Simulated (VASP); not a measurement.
**TmB2 under changes of volume**

One of the cells (11.707 Å³/atom); the others are scaled copies at fixed shape and fractional positions:

```xyz
3
Lattice="3.2789 0.0000 0.0000 -1.6394 2.8396 0.0000 0.0000 0.0000 3.7721" Properties=species:S:1:pos:R:3 pbc="T T T"
Tm    0.0000    0.0000    0.0000
B     1.6394    0.9465    1.8861
B     0.0000    1.8931    1.8861
```

```yaml
Program: VASP 6.6.1
Functional: PBE
Potentials_or_basis: VASP PAW PBE potentials, release 64 (Tm, B)
Cutoff: 520 eV
k_mesh: 9 × 9 × 7
Occupations: fermi-dirac, width 0.05 eV
Spin: collinear spin, ferromagnetic start
Starting_moments: "[2.0, 0.0, 0.0] μB"
```

```csv
volume (Å³/atom),energy over the lowest point (meV/atom),pressure (GPa),moment (μB per cell)
10.789,?,?,?
11.018,16.84,9.2,1.60
11.248,6.38,5.6,1.59
11.707,0.00,-0.7,1.58
11.936,3.17,-3.5,1.57
12.166,10.05,-5.9,1.56
```

Task: What does the run at 10.789 Å³/atom give?

Result: Energy over the lowest point 32.82 meV/atom; pressure 13.1 GPa; moment 1.60 μB per cell.

Worked out: A Birch-Murnaghan fit of order 3 (a polynomial in V^(-2/3)) to the other rows has its minimum at 11.64 Å³/atom with B0 = V·E''(V) = 149 GPa and B' = 4.0 at fixed shape and positions, which overstates the stiffness. It gives 32.76 meV/atom at 10.789 Å³/atom, against the run's 32.82, and -dE/dV = 13.2 GPa, against 13.1. A straight line through the other rows of the moment, of slope -0.0329 μB per Å³/atom, extrapolates to 1.61 μB, against the run's 1.60.

Energies are extrapolated to zero smearing.

Caveats: the magnetic or orbital state may not be the lowest; without U or exact exchange the f levels are misplaced, which can close gaps and shift moments and volumes.

Run times: 6 timed runs behind this (PBE equation of state; inputs of 3 atoms) took 2.4 to 3.6 min of wall time each (median 3.1 min), on one MPI rank of AMD EPYC 9R45 (Zen 5). Launch command: `mpirun -np 1 vasp_std > vasp.out`. The hosts were shared with other jobs.
